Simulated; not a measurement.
# A sublattice moved along a line in TiHg

Theory: DFT PBEsol, scalar-relativistic, plane waves, PAW. Settings: plane waves to 420 eV, k-mesh 16×16×12 (Γ-centred), Gaussian smearing 0.15 eV. Spin–orbit coupling is left out, which can shift energies with elements as heavy as these. No spin polarisation. Energies are free energies at this smearing, counted from the undisturbed cell; pressure is positive in compression.

The starting cell (as given, not relaxed at this level; it stands at -2.9 GPa, and it needn't be the usual structure):

```yaml
crystal:
  lattice:
    - [3.00900, 0.00000, 0.00000]
    - [0.00000, 3.00900, 0.00000]
    - [0.00000, 0.00000, 4.04100]
  atoms:
    - { symbol: Ti, position: [0.50000, 0.50000, 0.50000] }
    - { symbol: Hg, position: [0.00000, 0.00000, 0.00000] }
```

Every Hg atom is moved by x along the Cartesian unit vector (-0.513, -0.513, -0.689); the cell and all other atoms stay fixed. The cell is metallic on the mesh throughout.

x (Å), ΔE (meV/cell) and a bar:
```
  -0.5000      645.3 ##############################
  -0.2500      130.2 ######
   0.0000        0.0
   0.0625        7.5
   0.1250       30.4 #
   0.1875       70.5 ###
   0.3125      212.8 ##########
   0.3750      322.6 ###############
   0.4375      464.7 ######################
```

By symmetry 0.5000 repeats -0.5000, -0.3750 repeats 0.3750, 0.2500 repeats -0.2500, -0.1250 repeats 0.1250 in energy, with the opposite slope along the path.

Time and hardware: 9 of the runs behind this (PBEsol single point; inputs of 2 atoms) took 16 to 69 s of wall time each (median 49 s), on one thread of Arm Neoverse V1. Launch command: `dft run input.yaml --threads 1 --pin off --max-ram 2560MiB --backend cpu --events-out ev --progress --plain --runs-dir out`. The hosts were shared, so the times are rough. The program was a development build.
